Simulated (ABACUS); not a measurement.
InP:

```xyz
4
Lattice="4.1681 0.0000 0.0000 -2.0841 3.6097 0.0000 0.0000 0.0000 6.8400" Properties=species:S:1:pos:R:3 pbc="T T T"
In    0.0000    2.4065    0.0013
In    2.0841    1.2032    3.4213
P     0.0000    2.4065    2.5637
P     2.0841    1.2032    5.9837
```

Measurements of this composition are mostly on another form, of space group No. 216.

Base run:

- Program: ABACUS 3.10.1
- Functional: PBEsol
- Potentials or basis: SG15 ONCV 1.2 PBE
- Cutoff: 1361 eV
- Density cutoff: 5442 eV
- Basis: DZP LCAO (the cutoffs set its grid)
- k mesh: 7 × 7 × 4
- Occupations: fermi-dirac, width 0.05 eV
- Spin: no spin polarisation

Its results: band gap on the k mesh 0.67 eV, direct; pressure 0.5 GPa.

The run is repeated on the same cell with these changes: functional from PBEsol to revPBE. What comes out?

Band gap on the k mesh 0.80 eV, direct; pressure 4.0 GPa.

revPBE binds less tightly than PBEsol, so the same cell stands under more pressure.

Caveats: the atomic orbitals were generated for these runs and aren't a published set; the potentials were made for another functional, which shifts forces and pressure; spin-orbit coupling is left out, which moves the levels of the heavy elements; the basis of atomic orbitals isn't converged, which shifts pressures, moduli and gaps.

Wall times with 4 atoms in the input: revPBE single point, 15 s; PBEsol single point, 17 s. They ran on 4 MPI ranks of Intel Xeon Platinum 8375C (Ice Lake). This isn't a like-for-like benchmark. The hosts were shared, so the times are rough.
